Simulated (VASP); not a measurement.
Here is a VASP 6.6.1 calculation.

File INCAR:

```
  PREC = Accurate
  ENCUT = 520
  EDIFF = 1E-7
  ISMEAR = 0
  SIGMA = 0.02
  LREAL = False
  LASPH = True
  NELM = 100
  ALGO = Fast
  ISIF = 2
  LWAVE = False
  LCHARG = True
  GGA = PE
  LELF = True
  LVHAR = True
  NBANDS = 19
```

KPOINTS

```
Automatic mesh
0
Gamma
  11 11 11
```

The input POSCAR:

```
Cs2O
1.0
    2.1280000000      1.2286013728      6.3300000000
   -2.1280000000      1.2286013728      6.3300000000
    0.0000000000     -2.4572027457      6.3300000000
Cs O
2 1
Direct
    0.7440000000      0.7440000000      0.7440000000
    0.2560000000      0.2560000000      0.2560000000
    0.0000000000      0.0000000000      0.0000000000
```

Potentials or basis: VASP PAW PBE potentials, release 64 (Cs_sv, O).

Launch:

```sh
$ cat potpaw_PBE.64/Cs_sv/POTCAR potpaw_PBE.64/O/POTCAR > POTCAR
$ mpirun -np 1 vasp_std > vasp.out
```

Q: What does it give for the band gap on the k mesh?

A: 1.15 eV, indirect (least direct gap 1.75 eV).

Q: Estimate the largest force.

A: 0.067 eV/Å.

Q: Estimate the pressure.

A: 1.2 GPa.

Forces in eV/Å, atoms in the order of the input:
```
Cs   0.000  0.000  0.067
Cs   0.000  0.000 -0.067
O    0.000  0.000  0.000
```

Caveat: spin-orbit coupling is left out, which moves the levels of the heavy elements; an odd mesh through Γ misses points on the zone boundary, where band edges often lie.

Time and hardware: the PBE single point behind this (3 atoms in its input) took 17 min of wall time on one MPI rank of Intel Xeon Platinum 8259CL (Skylake/Cascade Lake). The host was shared with other jobs.
